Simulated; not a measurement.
**TlF: do energies and stresses tell the same story?**

These are results of DFT LDA, scalar-relativistic, plane waves, PAW, not measurements.

Settings: cutoff 420 eV, Γ-centred mesh 10×10×10 on the computed 2-atom cell, Gaussian smearing of 0.02 eV; no spin polarisation.

Relaxed cell: Fm-3m, a = 5.408 Å, b = 5.408 Å, c = 5.408 Å, α = 90.00°, β = 90.00°, γ = 90.00°, 2 atoms in the primitive cell. Whether it is the stable form of this composition wasn't checked.

Energies at zero smearing and pressures from the stress tensor, at volumes with shape and atoms relaxed:
| V (Å³/atom) | E − E(first) (meV/atom) | P (GPa) |
| --- | --- | --- |
| 18.588 | 0.00 | 3.52 |
| 19.181 | -9.35 | 1.59 |
| 19.774 | -12.18 | -0.01 |
| 20.367 | -9.63 | -1.34 |
| 20.960 | -2.54 | -2.45 |

Task: Check P = −dE/dV between neighbouring volumes, and get the bulk modulus from the pressures alone.

Result: With 1 eV/Å³ = 160.2 GPa:
```json
{"middle V (Å³/atom)": "18.884", "−ΔE/ΔV (GPa)": "2.525", "mean P (GPa)": "2.555"}
{"middle V (Å³/atom)": "19.477", "−ΔE/ΔV (GPa)": "0.764", "mean P (GPa)": "0.794"}
{"middle V (Å³/atom)": "20.071", "−ΔE/ΔV (GPa)": "-0.688", "mean P (GPa)": "-0.674"}
{"middle V (Å³/atom)": "20.664", "−ΔE/ΔV (GPa)": "-1.914", "mean P (GPa)": "-1.896"}
```

The two differ by 0.03 GPa at most. The mean of two end pressures misses the average over a step by about ΔV² P″/12, up to 0.03 GPa here; with that taken off 0.01 GPa remains. Around V = 19.774 Å³/atom, the two neighbours give B = −V ΔP/ΔV = 19.774 × 2.94 / 1.186 = 48.9 GPa, against B0 = 48.6 GPa from the Birch–Murnaghan fit of the energies.

Spin–orbit coupling is left out, which can shift energies with elements as heavy as these.

Cost: 6 runs of about 1.6 core-minutes in all, on Arm Neoverse V1 (shared hosts).